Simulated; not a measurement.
## CdTe: Cd interstitial

All numbers below come from DFT PBE, scalar-relativistic, plane waves, PAW. Run with 420 eV cutoff, 2×2×2 k-mesh, shifted by half a step, Gaussian smearing of 0.01 eV, collinear spin in charge +1 alone.

Host crystal, relaxed:

```cif
data_structure
_symmetry_space_group_name_H-M 'P 1'
_symmetry_Int_Tables_number 1
_cell_length_a 4.6736
_cell_length_b 4.6736
_cell_length_c 7.6666
_cell_angle_alpha 90.000
_cell_angle_beta 90.000
_cell_angle_gamma 119.959
_cell_volume 145.08
loop_
_atom_site_label
_atom_site_type_symbol
_atom_site_fract_x
_atom_site_fract_y
_atom_site_fract_z
_atom_site_occupancy
Cd1 Cd 0.83371 0.16629 0.00024 1
Cd2 Cd 0.16629 0.83371 0.50024 1
Te1 Te 0.16710 0.83290 0.87476 1
Te2 Te 0.83290 0.16710 0.37476 1
```

Supercell of 32 atoms, rows in host cell vectors: 1 -1 -1; -1 1 -1; 2 2 1. Atoms relax at the host's cell, keeping the symmetry that the supercell leaves at the site. The cell is small, so energies carry finite-size errors of tenths of an eV. The host's Kohn–Sham gap is 0.61 eV. Atoms are taken from and returned to the elements' standard states. Charged cells are corrected for image charges with the computed static dielectric tensor (mean 12.0) and aligned with the host's potential at far atoms (alignment terms reach 0.50 eV; the program doubts the alignment in some charges, where it is up to 0.50 eV). No band-filling term is added, and the Fermi level counts from the host's valence band top.

Spin-orbit coupling is left out, which matters for the bands and energies of heavy elements. Starting moments were lost in some runs.

Defect: Cd interstitial set at (0.500, 0.500, 0.438) of the host cell. In charges +2, +1, 0 some atom moved by up to 2.4 Å, so the relaxed defect can differ in kind from the start. Before relaxation its nearest neighbours are 3 Te at 2.74 Å, 3 Cd at 2.74 Å.

| charge | E_f at the valence band top (eV) | over the neutral state (eV) | moment (μB) | largest move (Å) | atoms near the site |
| --- | --- | --- | --- | --- | --- |
| +2 | 0.17 | -1.17 | 0.00 | 2.37 | 3 Te at 2.87 Å, 1 Cd at 3.36 Å |
| +1 | 0.61 | -0.73 | 0.00 | 1.88 | 3 Te at 3.10 Å, 3 Cd at 3.16 Å |
| 0 | 1.34 | 0.00 | 0.00 | 1.88 | 2 Cd at 3.03 Å, 1 Cd at 3.06 Å, 1 Te at 3.19 Å, 2 Te at 3.22 Å |

Among the charges computed the stable one is +2 at the valence band top, changing to +1 at 0.44 eV. In charge 0 the extra carrier would gain by moving to a band edge of the host, so it isn't bound in the gap. In charge +1 the cell has partly filled bands: a level of the defect may be part filled, the carrier may sit in the host's bands, or levels may cross between the k points, so transitions that involve it are doubtful. Without the alignment that the program doubts, the level (+2/+1) would lie at 0.94 eV, outside the gap, so these runs don't decide whether the defect changes charge there. Other sites of the defect weren't tried.

Cost: 6 of the runs behind this (inputs of 2 to 33 atoms) took 10 s to 6.1 min of wall time each (median 2.1 min), on 1 to 4 threads of Intel Xeon 6975P-C (Granite Rapids), where recorded. Of these: PBE single point (32 atoms), 18 s on 4 threads; PBE relaxation (3 runs, 33 atoms), 3.8 to 6.1 min each on 4 threads. Launch command of the longest: `dft run input.yaml --threads 4 --pin off --max-ram 10240MiB --backend cpu --events-out ev --progress --plain --runs-dir out`. This isn't a like-for-like benchmark. Some machines were shared with other jobs. The program was a development build.
